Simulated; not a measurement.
## Compressing NbInS₂: a fit and a missing row

NbInS₂, P-6m2, a = 3.323 Å, c = 8.712 Å. The structure is a Materials Project entry; whether it is the stable form wasn't checked. The program: r2SCAN, PAW, 500 eV, Γ-centred 15×15×6 mesh on 4 atoms, Gaussian smearing 0.10 eV; no spin polarisation. Shape and atoms are relaxed at each volume; pressure is positive in compression.

```tsv
V (Å³/atom)	P (GPa)
19.579	?
20.204	1.81
20.829	-0.02
21.454	-1.52
22.079	-2.74
```

Q: Take V0 = 20.829 Å³/atom, count pressures from its P0 = -0.02 GPa, fit the third-order Birch–Murnaghan form to the other rows, and predict the missing pressure.

A: With the Eulerian strain f = ½[(V0/V)^(2/3) − 1] and y = (P − P0)/[3f(1 + 2f)^(5/2)], the form is the line y = B0 + 1.5 B0 (B0′ − 4) f. Rows (f, y): 0.01026, 56.5; -0.00976, 53.8; -0.01905, 52.4. Means f = -0.006183, y = 54.233; Σ(Δf)² = 0.0004487, ΣΔfΔy = 0.06241; the slope is their ratio. y = 55.09 + 139.1 f GPa, so B0 = 55.1 GPa and B0′ = 4 + 2 × (139.1)/(3 × 55.09) = 5.68. At V = 19.579, f = 0.02106, y = 58.02 and P = 4.04 GPa. The run gave 4.16 GPa, so the fit is 0.12 GPa too low, 1.7 % of the span of the series, against an rms of 0.001 GPa on the fitted rows. The row lies outside the fitted range. The records show no cause, and too few rows are left to test a further term.

Cost: 5 runs of about 20 core-minutes in all, on Arm Neoverse V1 (shared hosts).